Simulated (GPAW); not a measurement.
A run of GPAW 26.7.0:

Contents of run.py:

```python
from ase import Atoms
from ase.eos import EquationOfState
from ase.io import Trajectory
from ase.units import GPa
from gpaw import GPAW, PW

atoms = Atoms(['La', 'La', 'N', 'N'],
              cell=[[4.458485, 0.0, 0.0],
                    [0.0, 4.458485, 0.0],
                    [0.0, 0.0, 3.756109]],
              scaled_positions=[[0.0, 0.5, 0.73851],
                                [0.5, 0.0, 0.26149],
                                [0.0, 0.0, 0.0],
                                [0.5, 0.5, 0.0]],
              pbc=True)

traj = Trajectory('eos.traj', 'w')
volumes, energies = [], []
for x in [0.94, 0.96, 0.98, 1.0, 1.02, 1.04, 1.06]:
    a = atoms.copy()
    a.set_cell(atoms.cell * x**(1 / 3), scale_atoms=True)
    calc = GPAW(mode=PW(800),
                xc='LDA',
                kpts={'size': (5, 5, 6), 'gamma': True},
                occupations={'name': 'fermi-dirac', 'width': 0.05},
                nbands=36,
                convergence={'density': 1e-05, 'energy': 1e-05},
                maxiter=150,
                txt=f'eos-{x:.2f}.txt')
    a.calc = calc
    energies.append(a.get_potential_energy(force_consistent=True))
    volumes.append(a.get_volume())
    p = -a.get_stress()[:3].mean() / GPa
    calc.write(f'eos-{x:.2f}.gpw')
    traj.write(a)
    print(f'{x:.2f} {volumes[-1]:10.4f} A^3 {energies[-1]:14.6f} eV {p:9.3f} GPa', flush=True)

v0, e0, B = EquationOfState(volumes, energies, eos='birchmurnaghan').fit()
print(f'V0 = {v0:.4f} A^3, E0 = {e0:.6f} eV, B0 = {B / GPa:.2f} GPa')
```

Potentials or basis: the program's PAW data sets (release 1.2.1) made for this functional, pw.

Command:

```sh
$ OMP_NUM_THREADS=1 python run.py
```

Hardware: 1 thread of Arm Neoverse V1 (shared host).

Question: How long does it take, and how much memory?

Answer: Run time: 7.7 min on 1 thread of Arm Neoverse V1 (shared host), peak memory 0.49 GiB. Counts: scf iterations 76, plane waves 3638, bands 36, k points 24.
